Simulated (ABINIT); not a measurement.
LaS:

```
CELL_PARAMETERS angstrom
0.00000 2.92700 2.92700
2.92700 0.00000 2.92700
2.92700 2.92700 0.00000
ATOMIC_POSITIONS crystal
La 0.00000 0.00000 0.00000
S 0.50000 0.50000 0.50000
```

Program: ABINIT 10.8.3 (patched build). Alike in all runs: no spin polarisation; cell as given; smearing fermi-dirac 0.05 eV. Hardware: 1 thread of Arm Neoverse V2, with other jobs on the host.

Question: Order these runs on this cell by their wall time, lowest first.
A. task band structure; level RPBE; potentials or basis JTH PAW PBE v2.0; k mesh 8 × 8 × 8; cutoff (eV) 544; fine-grid cutoff 1088.46 eV; mesh quality not flagged
B. task single point; level LDA; potentials or basis JTH PAW LDA v2.0; k mesh 6 × 6 × 6; cutoff (eV) 680; fine-grid cutoff 1278.94 eV; mesh quality not flagged
C. task single point; level LDA; potentials or basis JTH PAW LDA v2.0; k mesh 3 × 3 × 3; cutoff (eV) 680; fine-grid cutoff 1278.94 eV; mesh quality coarse

Answer: C (5.2 s), B (16 s), A (58 s).

Caveats: some runs use coarse meshes.

Runs at the PBE level aren't shown here.
